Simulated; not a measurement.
Crystal: MgTe.

```
Te Mg
1.0
     4.52000    0.00000    0.00000
    -2.26000    3.91443    0.00000
     0.00000    0.00000    7.33000
Te Mg
2 2
Direct
  0.66667 0.33333 0.88500
  0.33333 0.66667 0.38500
  0.66667 0.33333 0.50000
  0.33333 0.66667 0.00000
```

- Program: an electronic-structure code
- Task: relaxation of cell and atoms
- Functional: HSE06
- Potentials or basis: built-in PAW
- Cutoff: 420 eV (not typed: the program's choice for these potentials)
- k mesh: 4 × 4 × 2
- Occupations: fermi-dirac, width 0.05 eV
- Spin: no spin polarisation

At the start: volume 32.42 Å³/atom.

**Question.** How do energy, volume and symmetry change on relaxing?

**Answer.** It ends after 5 steps and the volume is 33.81 Å³/atom (+4.3 %); space group P6_3mc (No. 186, to 0.05 Å).

The path:
```csv
step,energy change (eV),largest force (eV/Å),volume (Å³)
1,0.0000,0.2350,129.69
2,-0.0320,0.1061,138.04
3,-0.0415,0.0011,135.49
4,-0.0416,0.0003,135.23
5,-0.0422,0.0003,135.23
```

Final structure:
```
Te Mg
1.0
     4.58581    0.00000    0.00000
    -2.29290    3.97143    0.00000
     0.00000    0.00000    7.42530
Te Mg
2 2
Direct
  0.66667 0.33333 0.88123
  0.33333 0.66667 0.38123
  0.66667 0.33333 0.50377
  0.33333 0.66667 0.00377
```

Caveat: the k mesh is coarse (spacing up to 0.43 Å⁻¹), so the values aren't converged, least of all with exact exchange; the plane-wave basis is chosen anew once the cell has moved, so the energies of steps on either side of that aren't comparable; the PAW data sets come from PBE, with cores solved anew for the run's functional, which leaves a small shift of forces and pressure.

Run time: the HSE06 cell relaxation behind this (4 atoms in its input) took 81 s on one NVIDIA H100 GPU, with 2 threads of AMD EPYC 7R13 (Zen 3). The host was shared, and the program was a development build.
